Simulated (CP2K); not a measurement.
**K2S under changes of volume**

One of the cells (33.959 Å³/atom); the others are scaled copies at fixed shape and fractional positions:

```
K S
1.0
     5.24240    0.00000    0.00000
     2.62120    4.54006    0.00000
     2.62120    1.51335    4.28040
K S
2 1
Direct
  0.25000 0.25000 0.25000
  0.75000 0.75000 0.75000
  0.00000 0.00000 0.00000
```

The cell is a database's computed one.

| Quantity | Value |
| --- | --- |
| Program | CP2K 2026.2 |
| Functional | PBEsol |
| Potentials or basis | POTENTIAL_UZH K GTH-PBE-q9, S GTH-PBE-q6; TZVP-MOLOPT-PBE-GTH basis |
| Density cutoff | 6123 eV |
| k mesh | 6 × 6 × 6 |
| Occupations | fermi-dirac, width 0.1 eV |
| Spin | no spin polarisation |

```csv
volume (Å³/atom),energy over the lowest point (meV/atom),pressure (GPa),gap on the mesh (eV)
31.921,3.36,0.9,2.40
32.601,0.73,0.4,2.35
33.280,0.00,0.0,2.30
33.959,0.98,-0.4,2.25
34.638,?,?,?
35.317,7.39,-1.1,2.16
35.997,12.51,-1.3,2.11
```

**Question.** What does the run at 34.638 Å³/atom give?

**Answer.** Energy over the lowest point 3.50 meV/atom; pressure -0.8 GPa; gap on the mesh 2.20 eV.

Worked out: A Birch-Murnaghan fit of order 3 (a polynomial in V^(-2/3)) to the other rows has its minimum at 33.22 Å³/atom with B0 = V·E''(V) = 19.9 GPa and B' = 4.4. It gives 3.50 meV/atom at 34.638 Å³/atom, against the run's 3.50, and -dE/dV = -0.8 GPa, against -0.8. A straight line through the other rows of the gap, of slope -2.4 eV per unit of ln V, gives 2.20 eV, against the run's 2.20.

Energies are extrapolated to zero smearing.

Caveats: the potentials were made for another functional, which shifts forces and pressure; the basis of atomic orbitals isn't converged, which shifts pressures, moduli and gaps.

A mesh can miss the band edges.

Timing: 7 timed runs behind this (PBEsol single point; inputs of 3 atoms) took 53 to 86 s of wall time each (median 67 s), on one thread of AMD EPYC 7R43 (Zen 3). Launch command: `OMP_NUM_THREADS=1 cp2k.psmp -i k2s_eos.inp -o k2s_eos.out`. The hosts were shared, so the times are rough.
